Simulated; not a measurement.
# HfPd2: squeezing one contact

The task here is to estimate one member of a computed series from the others.

Program: an electronic-structure code. Level of theory: DFT PBE, with the methods named in each step. These are calculated values, not measurements.

7 further runs of the same task are left out: 7 that didn't finish.

## The system as given

It takes space group I4/mmm (No. 139, tetragonal). Conventional cell: a = 3.399 Å, b = 3.399 Å, c = 8.714 Å, α = 90.00°, β = 90.00°, γ = 90.00°. Hf (site symmetry 4/mmm) has 10 Pd at 2.78 to 2.95 Å as nearest neighbours. Pd (site symmetry 4mm) has 5 Hf at 2.78 to 2.95 Å and 5 Pd at 2.81 to 2.86 Å as nearest neighbours.

Structure file:

```
CELL_PARAMETERS angstrom
-1.69963 1.69963 4.35709
1.69963 -1.69963 4.35709
1.69963 1.69963 -4.35709
ATOMIC_POSITIONS crystal
Hf 0.00000 0.00000 0.00000
Pd 0.33903 0.33903 0.00000
Pd 0.66097 0.66097 0.00000
```

Atoms are numbered in the order of the input: Hf1, Pd2, Pd3.

The first run:

The input, input.yaml:

```yaml
crystal:
  lattice:
    - [-1.69962767, 1.69962767, 4.35708719]
    - [1.69962767, -1.69962767, 4.35708719]
    - [1.69962767, 1.69962767, -4.35708719]
  atoms:
    - { symbol: Hf, position: [0.0, 0.0, 0.0] }
    - { symbol: Pd, position: [0.33902774, 0.33902774, 0.0] }
    - { symbol: Pd, position: [0.66097226, 0.66097226, 0.0] }
kpoints:
  mp_grid: { grid: [12, 12, 12] }
scf:
  occupations: { method: fermi_dirac, width: 0.05 }
hamiltonian:
  xc: pbe
  pseudopotentials: { kind: all_electron, lapw: { basis_error: 0.001 } }
output:
  forces: true
  stress: true
  eigenvalues: true
  populations: true
```

Started as:

```bash
> dft run input.yaml --threads 1 --pin off --max-ram 3072MiB --backend cpu --events-out ev --progress --plain --runs-dir out
```

Among the steps run: The bond as given, LAPW; Shortest bond scaled by 1, PAW; Shortest bond scaled by 1.1, PAW; Shortest bond scaled by 0.94, PAW; Shortest bond scaled by 0.7, PAW; Shortest bond scaled by 0.58, PAW; Shortest bond scaled by 0.58, PAW (source dft).

One of the session's tables, all rows but one given; the rest of the session is left out.

| method | length (Å) | F from the given length (eV/cell) | force along the bond (eV/Å) | pressure (GPa) | largest force (eV/Å) |
| --- | --- | --- | --- | --- | --- |
| LAPW | 2.783 | 0.000 | 0.023 | 4.55 | 0.093 |
| PAW | 1.614 | 16.039 | 71.133 | 139.22 | 71.178 |
| PAW | 1.948 | ? | ? | ? | ? |
| PAW | 2.616 | 0.082 | 1.000 | 5.98 | 1.036 |
| PAW | 2.783 | 0.000 | 0.023 | 4.58 | 0.092 |
| PAW | 3.061 | 0.177 | -1.261 | 6.16 | 1.336 |
| PAW (source dft) | 1.614 | – | 63.567 | 126.43 | 63.620 |

Estimate the missing values for PAW, 1.948.

The run gave: F from the given length (eV/cell): 4.068; force along the bond (eV/Å): 16.427; pressure (GPa): 43.69; largest force (eV/Å): 16.485.

To keep in mind: Warnings in the runs' records: gradients without spin orbit.

Timing: 7 timed runs behind this (inputs of 3 atoms) needed 21 s to 3.7 min of wall time each (median 2 min), on one thread of Arm Neoverse V1. The hosts were shared with other jobs. The program was a development build.
